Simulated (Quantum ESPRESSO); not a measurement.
# Nd2O3 (P-3m1) in Quantum ESPRESSO: reference runs

Aim: a first look at Nd2O3 with PBEsol, on the cell as given.

Program: Quantum ESPRESSO 7.5. These are calculated values, not measurements. Logs are shortened: lines on timing, memory, paths and dates and some standing lists are left out, and cuts for length are marked.

## Step 1: The structure

The structure is trigonal, space group P-3m1 (No. 164). The conventional cell has a = 3.847 Å, b = 3.847 Å, c = 6.020 Å, α = 90.00°, β = 90.00°, γ = 120.00°. Around Nd (site symmetry 3m) lie 4 O at 2.31 to 2.39 Å. O (site symmetry -3m) has 6 Nd at 2.68 Å as nearest neighbours. O (site symmetry 3m) is surrounded by 4 Nd at 2.31 to 2.39 Å.

The cell is a database's computed one.

## Step 2: Single point, PBEsol, collinear spin, ferromagnetic start

Input file pw.in:

```
&CONTROL
  calculation = 'scf'
  prefix = 'pwscf'
  outdir = './tmp'
  pseudo_dir = './pseudo'
  tprnfor = .true.
  tstress = .true.
  disk_io = 'low'
/
&SYSTEM
  ibrav = 0
  celldm(1) = 8
  nat = 5
  ntyp = 2
  ecutwfc = 55
  ecutrho = 440
  nbnd = 35
  input_dft = 'pbesol'
  occupations = 'smearing'
  smearing = 'fd'
  degauss = 0.00367493
  nspin = 2
  starting_magnetization(1) = 0.2143
  starting_magnetization(2) = 0
/
&ELECTRONS
  conv_thr = 1d-09
  electron_maxstep = 120
  mixing_beta = 0.3
/
ATOMIC_SPECIES
Nd   144.2420 Nd.paw.z_14.atompaw.wentzcovitch.v1.2.upf
O     15.9990 O.pbe-n-kjpaw_psl.0.1.UPF
CELL_PARAMETERS alat
  0.9087603941162   0.0000000000000   0.0000000000000
 -0.4543801970699   0.7870095872550   0.0000000000000
  0.0000000000000   0.0000000000000   1.4221170398964
ATOMIC_POSITIONS crystal
Nd     0.3333333333    0.6666666667    0.2478600600
Nd     0.6666666667    0.3333333333    0.7521399400
O      0.0000000000    0.0000000000    0.0000000000
O      0.3333333333    0.6666666667    0.6451628400
O      0.6666666667    0.3333333333    0.3548371600
K_POINTS automatic
8 8 5 0 0 0
```

Input file pp_density.in:

```
&INPUTPP
  prefix = 'pwscf'
  outdir = './tmp'
  filplot = 'density.dat'
  plot_num = 0
/
&PLOT
  nfile = 1
  filepp(1) = 'density.dat'
  iflag = 3
  output_format = 6
  fileout = 'density.cube'
/
```

Input file pp_potential.in:

```
&INPUTPP
  prefix = 'pwscf'
  outdir = './tmp'
  filplot = 'potential.dat'
  plot_num = 11
/
&PLOT
  nfile = 1
  filepp(1) = 'potential.dat'
  iflag = 3
  output_format = 6
  fileout = 'potential.cube'
/
```

Input file pp_spin.in:

```
&INPUTPP
  prefix = 'pwscf'
  outdir = './tmp'
  filplot = 'spin.dat'
  plot_num = 6
/
&PLOT
  nfile = 1
  filepp(1) = 'spin.dat'
  iflag = 3
  output_format = 6
  fileout = 'spin.cube'
/
```

Potentials or basis: SSSP 1.3 efficiency PBE.

The run is started by

```bash
$ OMP_NUM_THREADS=1 mpirun -n 2 pw.x -nk 2 -in pw.in > pw.out
$ OMP_NUM_THREADS=1 mpirun -n 1 pp.x -in pp_density.in > pp_density.out
$ OMP_NUM_THREADS=1 mpirun -n 1 pp.x -in pp_potential.in > pp_potential.out
$ OMP_NUM_THREADS=1 mpirun -n 1 pp.x -in pp_spin.in > pp_spin.out
```

pw.out:

```text
This program is part of the open-source Quantum ESPRESSO suite
     for quantum simulation of materials; please cite
         "P. Giannozzi et al., J. Phys.:Condens. Matter 21 395502 (2009);
         "P. Giannozzi et al., J. Phys.:Condens. Matter 29 465901 (2017);
         "P. Giannozzi et al., J. Chem. Phys. 152 154105 (2020);
     in publications or presentations arising from this work. More details at

     file Nd.paw.z_14.atompaw.wentzcovitch.v1.2.upf: wavefunction(s)  6S 0P 5D 0D 0F renormalized
     file O.pbe-n-kjpaw_psl.0.1.UPF: wavefunction(s)  2P renormalized

     IMPORTANT: XC functional enforced from input :
     Exchange-correlation= PBESOL
                           (   1   4  10   8   0   0   0)
     Any further DFT definition will be discarded
     Please, verify this is what you really want

     Message from routine setup:
     using ibrav=0 with symmetry is DISCOURAGED, use correct ibrav instead

     K-points division:     npool     =       2
     Subspace diagonalization in iterative solution of the eigenvalue problem:
     a serial algorithm will be used

     G-vector sticks info
     --------------------
     sticks:   dense  smooth     PW     G-vecs:    dense   smooth      PW
     Sum        1615     805    241                81177    28721    4565

     Using Slab Decomposition

     bravais-lattice index     =            0
     lattice parameter (alat)  =       8.0000  a.u.
     unit-cell volume          =     520.7565 (a.u.)^3
     number of atoms/cell      =            5
     number of atomic types    =            2
     number of electrons       =        46.00
     number of Kohn-Sham states=           35
     kinetic-energy cutoff     =      55.0000  Ry
     charge density cutoff     =     440.0000  Ry
     scf convergence threshold =      1.0E-09
     mixing beta               =       0.3000
     number of iterations used =            8  plain     mixing
     Exchange-correlation= PBESOL
                           (   1   4  10   8   0   0   0)

     celldm(1)=   8.000000  celldm(2)=   0.000000  celldm(3)=   0.000000
     celldm(4)=   0.000000  celldm(5)=   0.000000  celldm(6)=   0.000000

     crystal axes: (cart. coord. in units of alat)
               a(1) = (   0.908760   0.000000   0.000000 )
               a(2) = (  -0.454380   0.787010   0.000000 )
               a(3) = (   0.000000   0.000000   1.422117 )

     reciprocal axes: (cart. coord. in units 2 pi/alat)
               b(1) = (  1.100400  0.635316 -0.000000 )
               b(2) = (  0.000000  1.270633  0.000000 )
               b(3) = (  0.000000 -0.000000  0.703177 )

     PseudoPot. # 1 for Nd read from file:
     Nd.paw.z_14.atompaw.wentzcovitch.v1.2.upf
     Pseudo is Projector augmented-wave + core cor, Zval = 14.0
     Generated using ATOMPAW code
     Shape of augmentation charge: BESSEL
     Using radial grid of 1105 points,  8 beta functions with:
                l(1) =   0
                l(2) =   0
                l(3) =   1
                l(4) =   1
                l(5) =   2
                l(6) =   2
                l(7) =   3
                l(8) =   3
     Q(r) pseudized with 0 coefficients

     PseudoPot. # 2 for O  read from file:
     O.pbe-n-kjpaw_psl.0.1.UPF
     Pseudo is Projector augmented-wave + core cor, Zval =  6.0
     Generated using "atomic" code by A. Dal Corso  v.5.0.99 svn rev. 10869
     Shape of augmentation charge: BESSEL
     Using radial grid of 1095 points,  4 beta functions with:
                l(1) =   0
                l(2) =   0
                l(3) =   1
                l(4) =   1
     Q(r) pseudized with 0 coefficients

     atomic species   valence    mass     pseudopotential
     Nd               14.00   144.24200     Nd( 1.00)
     O                 6.00    15.99900     O ( 1.00)

     Starting magnetic structure
     atomic species   magnetization
     Nd              0.214
     O               0.000

     12 Sym. Ops., with inversion, found

   Cartesian axes

     site n.     atom                  positions (alat units)
         1        Nd     tau(   1) = (  -0.0000000   0.5246731   0.3524860  )
         2        Nd     tau(   2) = (   0.4543802   0.2623365   1.0696310  )
         3        O      tau(   3) = (   0.0000000   0.0000000   0.0000000  )
         4        O      tau(   4) = (  -0.0000000   0.5246731   0.9174971  )
         5        O      tau(   5) = (   0.4543802   0.2623365   0.5046200  )

     number of k points=    40  Fermi-Dirac smearing, width (Ry)=  0.0037
                       cart. coord. in units 2pi/alat
        k(    1) = (   0.0000000   0.0000000   0.0000000), wk =   0.0031250
        k(    2) = (   0.0000000   0.0000000   0.1406354), wk =   0.0062500
        k(    3) = (   0.0000000   0.0000000   0.2812708), wk =   0.0062500
        k(    4) = (   0.0000000   0.1588291   0.0000000), wk =   0.0187500
        k(    5) = (   0.0000000   0.1588291   0.1406354), wk =   0.0187500
        k(    6) = (   0.0000000   0.1588291   0.2812708), wk =   0.0187500
[... 32 lines left out ...]
        k(   39) = (  -0.1375500   0.5559017  -0.1406354), wk =   0.0375000
        k(   40) = (  -0.1375500   0.5559017  -0.2812708), wk =   0.0375000

     Dense  grid:    81177 G-vectors     FFT dimensions: (  50,  50,  75)

     Smooth grid:    28721 G-vectors     FFT dimensions: (  36,  36,  54)

     Generating pointlists ...
     new r_m :   0.2253 (alat units)  1.8027 (a.u.) for type    1
     new r_m :   0.2253 (alat units)  1.8027 (a.u.) for type    2

     Initial potential from superposition of free atoms

     starting charge      45.9876, renormalised to      46.0000
     Starting wfcs are   76 randomized atomic wfcs
     Checking if some PAW data can be deallocated...

     Self-consistent Calculation

     iteration #  1     ecut=    55.00 Ry     beta= 0.30
     Davidson diagonalization with overlap
     ethr =  1.00E-02,  avg # of iterations =  1.9

     total energy              =   -1184.70889736 Ry
     estimated scf accuracy    <       1.53638072 Ry

     total magnetization       =     6.00 Bohr mag/cell
     absolute magnetization    =     6.27 Bohr mag/cell

     iteration #  2     ecut=    55.00 Ry     beta= 0.30
     Davidson diagonalization with overlap
     ethr =  3.34E-03,  avg # of iterations =  2.0

     total energy              =   -1185.00174636 Ry
     estimated scf accuracy    <       0.38632337 Ry

     total magnetization       =     6.00 Bohr mag/cell
     absolute magnetization    =     6.99 Bohr mag/cell
[... 371 lines left out ...]
     iteration # 40     ecut=    55.00 Ry     beta= 0.30
     Davidson diagonalization with overlap
     ethr =  5.75E-12,  avg # of iterations =  5.8

     total energy              =   -1185.11439423 Ry
     estimated scf accuracy    <          1.1E-09 Ry

     total magnetization       =     6.00 Bohr mag/cell
     absolute magnetization    =     6.60 Bohr mag/cell

     iteration # 41     ecut=    55.00 Ry     beta= 0.30
     Davidson diagonalization with overlap
     ethr =  2.45E-12,  avg # of iterations =  4.1

     Magnetic moment per site  (integrated on atomic sphere of radius R)
     atom   1 (R=0.225)  charge=  9.4055  magn=  2.8888
     atom   2 (R=0.225)  charge=  9.4055  magn=  2.8888
     atom   3 (R=0.225)  charge=  5.9619  magn= -0.1117
     atom   4 (R=0.225)  charge=  6.1376  magn= -0.0907
     atom   5 (R=0.225)  charge=  6.1376  magn= -0.0907

     End of self-consistent calculation

 ------ SPIN UP ------------

          k = 0.0000 0.0000 0.0000 (  3573 PWs)   bands (ev):

   -24.8227 -24.6887  -7.8854  -5.7498  -5.7498  -5.5893  -5.5798  -5.5798
    -5.4680  -5.3992  -3.3733   7.6546   7.6546   7.7046   7.7046   7.7728
     8.2026   9.5826   9.5826   9.8862  12.0838  12.2226  12.2226  12.3423
    12.3430  12.3430  12.3633  12.3747  12.4592  12.4592  12.4756  12.6878
    12.6878  12.7228  14.7817

          k = 0.0000 0.0000 0.1406 (  3621 PWs)   bands (ev):

   -24.8104 -24.7015  -7.8102  -6.0790  -5.7354  -5.7354  -5.5945  -5.5945
    -5.5545  -4.7893  -3.4654   7.4308   7.4308   7.5119   7.9304   7.9304
     8.4809   9.5949   9.5949   9.6705  12.0619  12.2329  12.2329  12.3340
    12.3430  12.3430  12.3643  12.3736  12.4361  12.4361  12.4496  12.6857
    12.6857  12.7242  15.2164

          k = 0.0000 0.0000 0.2813 (  3597 PWs)   bands (ev):
[... 289 lines left out ...]
   -24.7016 -24.6661  -8.1663  -7.9160  -6.5209  -6.0383  -5.8409  -5.7879
    -4.4350  -3.4611  -3.0386   7.2975   8.0188   8.0680   8.3014   8.8419
     9.2695   9.3190   9.5125   9.6151  12.1189  12.1492  12.1808  12.2322
    12.2656  12.2734  12.2862  12.3321  12.3606  12.5188  12.5518  12.5620
    12.5966  12.7701  14.8521

          k =-0.1376 0.5559-0.2813 (  3575 PWs)   bands (ev):

   -24.6910 -24.6765  -8.2433  -7.9682  -6.3349  -5.9563  -5.8686  -5.7460
    -4.5621  -3.5349  -2.9545   6.9827   7.8595   8.1285   8.4010   8.7195
     9.1343   9.3707   9.5614   9.8463  12.0972  12.1537  12.1595  12.2471
    12.2657  12.2699  12.3082  12.3380  12.3721  12.4754  12.5084  12.5405
    12.6221  12.7603  15.2823

 ------ SPIN DOWN ----------

          k = 0.0000 0.0000 0.0000 (  3573 PWs)   bands (ev):

   -23.4382 -23.2828  -7.4646  -5.6797  -5.4528  -4.7045  -4.7045  -4.5150
    -4.5150  -4.4244  -2.9801   7.6596   7.6596   7.7468   7.7468   7.8108
     8.2220   9.6168   9.6168   9.9111  13.9375  14.2277  14.2277  14.3918
    14.3918  14.3986  14.4769  14.4769  14.5218  14.5368  14.5595  14.6291
    14.7383  14.7383  15.2606

          k = 0.0000 0.0000 0.1406 (  3621 PWs)   bands (ev):

   -23.4240 -23.2976  -7.4032  -5.7553  -5.6164  -4.6892  -4.6892  -4.5308
    -4.5308  -4.1614  -3.0480   7.4480   7.4480   7.5594   7.9595   7.9595
     8.4948   9.6317   9.6317   9.6892  13.9955  14.2305  14.2305  14.3359
    14.3754  14.3754  14.4724  14.4724  14.5232  14.5353  14.5550  14.6273
    14.7367  14.7367  15.6741

          k = 0.0000 0.0000 0.2813 (  3597 PWs)   bands (ev):
[... 289 lines left out ...]
   -23.2963 -23.2551  -7.8105  -7.5578  -5.9686  -5.0351  -4.8129  -4.7699
    -4.0848  -2.9197  -2.4737   7.3707   8.0505   8.1066   8.3538   8.9033
     9.2773   9.3491   9.5035   9.6368  13.8915  14.1284  14.1925  14.2997
    14.3502  14.3914  14.4136  14.4505  14.5208  14.5571  14.5901  14.6264
    14.6408  14.7071  15.5400

          k =-0.1376 0.5559-0.2813 (  3575 PWs)   bands (ev):

   -23.2844 -23.2669  -7.8814  -7.5982  -5.7984  -4.9573  -4.8388  -4.7036
    -4.1966  -3.0087  -2.4115   7.0547   7.9096   8.1679   8.4521   8.7843
     9.1126   9.3846   9.5969   9.8353  13.9948  14.1038  14.1710  14.3174
    14.3357  14.3934  14.4046  14.4513  14.4990  14.5398  14.5783  14.6204
    14.6269  14.6991  15.8976

     the Fermi energy is    12.3148 ev

!    total energy              =   -1185.11439423 Ry
     total all-electron energy =     -1511.655071 Ry
     estimated scf accuracy    <          4.9E-10 Ry
     smearing contrib. (-TS)   =      -0.01616774 Ry
     internal energy E=F+TS    =   -1185.09822649 Ry

     The total energy is F=E-TS. E is the sum of the following terms:
     one-electron contribution =     -49.47351334 Ry
     hartree contribution      =      64.70742852 Ry
     xc contribution           =     -50.20742815 Ry
     ewald contribution        =    -276.93813444 Ry
     one-center paw contrib.   =    -873.18657908 Ry

     total magnetization       =     6.00 Bohr mag/cell
     absolute magnetization    =     6.60 Bohr mag/cell

     convergence has been achieved in  41 iterations

     Forces acting on atoms (cartesian axes, Ry/au):

     atom    1 type  1   force =     0.00000000    0.00000000    0.00533742
     atom    2 type  1   force =    -0.00000000   -0.00000000   -0.00533742
     atom    3 type  2   force =     0.00000000    0.00000000    0.00000000
     atom    4 type  2   force =     0.00000000    0.00000000    0.00026323
     atom    5 type  2   force =     0.00000000    0.00000000   -0.00026323

     Total force =     0.007557     Total SCF correction =     0.000030

     Computing stress (Cartesian axis) and pressure

          total   stress  (Ry/bohr**3)                   (kbar)     P=      -88.78
  -0.00064408  -0.00000000   0.00000000          -94.75       -0.00        0.00
  -0.00000000  -0.00064408   0.00000000           -0.00      -94.75        0.00
   0.00000000   0.00000000  -0.00052242            0.00        0.00      -76.85

=------------------------------------------------------------------------------=
   JOB DONE.
=------------------------------------------------------------------------------=
```

It took 8.7 min on 2 MPI ranks of Intel Xeon Platinum 8375C at 2.90GHz (Ice Lake), shared host; peak memory 1.1 GiB.

What came out:

```
Free energy                                           : -16124.3028 eV
Pressure                                              : -8.9 GPa
Largest force                                         : 0.137 eV/Å
Band gap on the k mesh                                : none (metal or under the smearing width)
Net moment                                            : 6.00 μB per cell
Absolute moment                                       : 6.60 μB per cell
Site moments                                          : Nd +2.89; O -0.11, -0.09 μB
Valence electrons inside the program's atomic spheres : Nd 9.41; O 5.96, 6.14
```

Forces on the atoms (eV/Å):
```
Nd   0.000  0.000  0.137
Nd   0.000  0.000 -0.137
O    0.000  0.000  0.000
O    0.000  0.000  0.007
O    0.000  0.000 -0.007
```

Levels at points of the mesh, in eV from the Fermi level:
Spin up:
```tsv
k point	band 24	band 25	band 26	band 27	band 28	band 29
(0.00, 0.00, 0.00)	0.03	0.03	0.03	0.05	0.06	0.14
(0.00, -0.50, 0.00)	-0.08	-0.07	-0.06	0.00	0.00	0.07
```
Spin down:
```csv
k point,band 18,band 19,band 20,band 21,band 22,band 23
"(0.00, 0.00, 0.00)",-2.70,-2.70,-2.40,1.62,1.91,1.91
"(0.00, -0.50, 0.00)",-3.00,-2.91,-2.66,1.50,1.82,1.88
```

Caveat: the potentials were made for another functional, which shifts forces and pressure; the magnetic or orbital state may not be the lowest; spin-orbit coupling is left out, which moves the levels of the heavy elements; without U or exact exchange the f levels are misplaced, which can close gaps and shift moments and volumes. With open d or f shells a metallic result of PBEsol can be an artefact of self-interaction; +U or a hybrid may open a gap.
